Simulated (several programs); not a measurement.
# What each method gives for SrMg2Sb2 (P-3m1)

SrMg2Sb2 (started from an entry of an open crystallographic database), relaxed with r2SCAN in the unnamed code, was computed with several methods. Space group P-3m1 (No. 164), trigonal; a = 4.724 Å, c = 7.862 Å in the conventional setting, 30.39 Å³ an atom. Around Sr lie 6 Sb at 3.40 Å; around Mg lie 4 Sb at 2.87–2.90 Å; around Sb lie 4 Mg at 2.87–2.90 Å and 3 Sr at 3.40 Å. The values are computed, spin-unpolarised, and not measurements.

```cif
data_structure
_symmetry_space_group_name_H-M 'P-3m1'
_symmetry_Int_Tables_number 164
_cell_length_a 4.7240
_cell_length_b 4.7240
_cell_length_c 7.8617
_cell_angle_alpha 90.000
_cell_angle_beta 90.000
_cell_angle_gamma 120.000
_cell_volume 151.94
loop_
_atom_site_label
_atom_site_type_symbol
_atom_site_symmetry_multiplicity
_atom_site_Wyckoff_symbol
_atom_site_fract_x
_atom_site_fract_y
_atom_site_fract_z
_atom_site_occupancy
Sr1 Sr 1 a 0.00000 0.00000 0.00000 1
Mg1 Mg 2 d 0.33333 0.66667 0.62741 1
Sb1 Sb 2 d 0.33333 0.66667 0.25808 1
```

Gaps and times are for a single point on this cell; volume and bulk modulus come from each method's own relaxation or energy curve at fixed shape, which is too stiff where a cell has free coordinates or axes. Times are rough, from shared hosts (AMD EPYC 7R13 Processor; Arm Neoverse V2; NVIDIA H100 80GB HBM3), and each method has its own mesh and cell size. A dagger marks a closed or tiny gap in a crystal that DFT finds insulating: a failure of the method or a wrong SCF state. A double dagger marks a value from a curve with shape and coordinates held. PM6 (MOPAC), PM7 (MOPAC), GFN1-xTB (tblite), GFN2-xTB (tblite) treat a cluster of cells at its zone centre, which samples few k points: where these miss a band edge, the gap comes out too large for that reason alone. Gaps from k meshes are read at a limited set of points (mesh, symmetry points, PBE's band edges), so each method's own least gap may be somewhat smaller. xTB and the PM methods were fitted mostly to molecules, and can miss a solid's gap by electronvolts. Minimal bases can be far off for gaps. Times of the plane-wave ladder aren't listed, since it ran on unlike processors and cards. GLLB-SC's gap includes the derivative discontinuity. d marks a direct gap, i an indirect one (no mark: not told apart), a dash a value that wasn't computed or didn't pass its checks.

```tsv
method	kind	gap (eV)	own volume (Å³/atom)	bulk modulus (GPa)	atoms computed	processor time
PBEsol	semilocal	–	29.61	–	5	–
PM7 (MOPAC)	semi-empirical	3.69	–	–	cluster	–
GFN1-xTB (tblite)	tight binding	0.00†	30.65‡	35‡	cluster	–
light PBE (260 eV and a coarse mesh)	light plane-wave	0.95 i	–	–	5	2 s
GFN2-xTB (tblite)	tight binding	4.32	–	–	cluster	–
LDA	semilocal	0.93 i	28.57	–	5	–
PBE	semilocal	0.99 i	30.75	39‡	5	–
PM6 (MOPAC)	semi-empirical	4.13	–	–	cluster	–
PBE/SZV (CP2K)	small basis	0.31 i	–	–	5	–
r2SCAN	semilocal	1.36 i	30.39	43‡	5	–
PBE/DZVP (CP2K)	small basis	1.13 i	–	–	5	–
PBE+SOC	semilocal	0.78 i	–	–	5	–
LC-ωPBE	hybrid	5.40 i	–	–	5	–
HSE06	hybrid	1.51 i	–	–	5	–
PBE0	hybrid	2.12 i	–	–	5	–
GLLB-SC (GPAW)	model potential	2.09	–	–	5	–
DDH-PBE0	hybrid	1.43 i	–	–	5	–
```

Against HSE06 (1.51 eV) and with closed or daggered gaps left aside, the nearest gap at the points sampled is that of DDH-PBE0 (-0.08 eV) and the farthest that of LC-ωPBE (+3.89 eV). HSE06 is only a yardstick of convenience, and nearness to it can be luck.

Volumes against r2SCAN's: PBEsol -2.6 %, LDA -6.0 %, PBE +1.2 %.

Only the rows marked +SOC include spin-orbit coupling.
